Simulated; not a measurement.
NaTiO2:

```xyz
4
Lattice="1.5066 0.8698 5.3990 -1.5066 0.8698 5.3990 0.0000 -1.7397 5.3990" Properties=species:S:1:pos:R:3 pbc="T T T"
Ti    0.0000    0.0000    8.0986
Na    0.0000    0.0000    0.0000
O     0.0000    0.0000    3.8257
O     0.0000    0.0000   12.3714
```

The cell comes from a database or a generator and needn't be the stable form of this composition.

```yaml
Program: an electronic-structure code
Task: relaxation of cell and atoms
Functional: r2SCAN
Potentials_or_basis: all-electron LAPW, scalar-relativistic
Basis_error_allowed: 0.002 eV/atom
k_mesh: 10 × 10 × 10
Occupations: fermi-dirac, width 0.05 eV
Spin: no spin polarisation
```

At the start: volume 10.61 Å³/atom.

**Question.** How do energy, volume and symmetry change on relaxing?

**Answer.** Over 5 steps the energy falls by 4.6 meV/atom and the volume is 10.44 Å³/atom (-1.6 %); space group R-3m (No. 166, to 0.05 Å).

The path:
```
step  energy change (eV)  largest force (eV/Å)  volume (Å³)
   1              0.0000                0.0506        42.45
   2             -0.0154                0.1326        41.93
   3             -0.0182                0.0033        41.83
   4             -0.0183                0.0064        41.76
   5             -0.0183                0.0063        41.76
```

Final structure:
```cif
data_structure
_symmetry_space_group_name_H-M 'P 1'
_symmetry_Int_Tables_number 1
_cell_length_a 5.7252
_cell_length_b 5.7252
_cell_length_c 5.7252
_cell_angle_alpha 30.080
_cell_angle_beta 30.080
_cell_angle_gamma 30.080
_cell_volume 41.76
loop_
_atom_site_label
_atom_site_type_symbol
_atom_site_fract_x
_atom_site_fract_y
_atom_site_fract_z
_atom_site_occupancy
Ti1 Ti 0.50000 0.50000 0.50000 1
Na1 Na 0.00000 0.00000 0.00000 1
O1 O 0.23657 0.23657 0.23657 1
O2 O 0.76343 0.76343 0.76343 1
```

The r2SCAN cell relaxation behind this (4 atoms in its input) took 86 s of wall time on 2 threads of Arm Neoverse V1, with a peak memory of 0.8 GiB. Launch command: `dft run input.yaml --threads 2 --pin off --max-ram 6144MiB --backend cpu --events-out ev --progress --plain --runs-dir out`. The host was shared, and the program was a development build.
